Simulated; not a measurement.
A run of the program is set up as follows.

File input.yaml:

```yaml
crystal:
  lattice:
    - [4.06, 0.0, 0.0]
    - [-2.03, 3.5160631394, 0.0]
    - [0.0, 0.0, 5.13]
  atoms:
    - { symbol: Sb, position: [0.6666666667, 0.3333333333, 0.75] }
    - { symbol: Sb, position: [0.3333333333, 0.6666666667, 0.25] }
    - { symbol: Fe, position: [0.0, 0.0, 0.5] }
    - { symbol: Fe, position: [0.0, 0.0, 0.0] }
hamiltonian:
  xc: pbe
  pseudopotentials: { kind: paw }
magnetization:
  spin_polarized: true
  initial_magnetization: 0.0
  spin_locking: { lock_magnetization: hard }
kpoints:
  mp_grid: { grid: [6, 6, 5] }
scf:
  occupations: { method: fermi_dirac, width: 0.05 }
  lower_state_search: "off"
output:
  forces: true
  stress: true
  eigenvalues: true
  write_density: true
  write_potential: true
  elf: true
  volumetric_format: npy
```

Potentials or basis: built-in PAW.

The run is started by

```console
$ dft run input.yaml --threads 2 --pin off --max-ram 5632MiB --backend cpu --events-out ev --progress --plain --runs-dir out
```

Question: Estimate the pressure.

Answer: -7.6 GPa.

Stress tensor (GPa, compression positive):
```
-7.44  0.00  0.00
 0.00 -7.44  0.00
 0.00  0.00 -8.03
```

Caveat: the total moment is fixed, so each spin has its own Fermi level; the thresholds are loose for stress. The run has no spin-orbit coupling, so splittings on Sb are missing.

The PBE single point behind this (4 atoms in its input) took 3.8 s of wall time on 2 threads of Arm Neoverse V1, with a peak memory of 0.39 GiB. The host was shared with other jobs. The program was a development build.
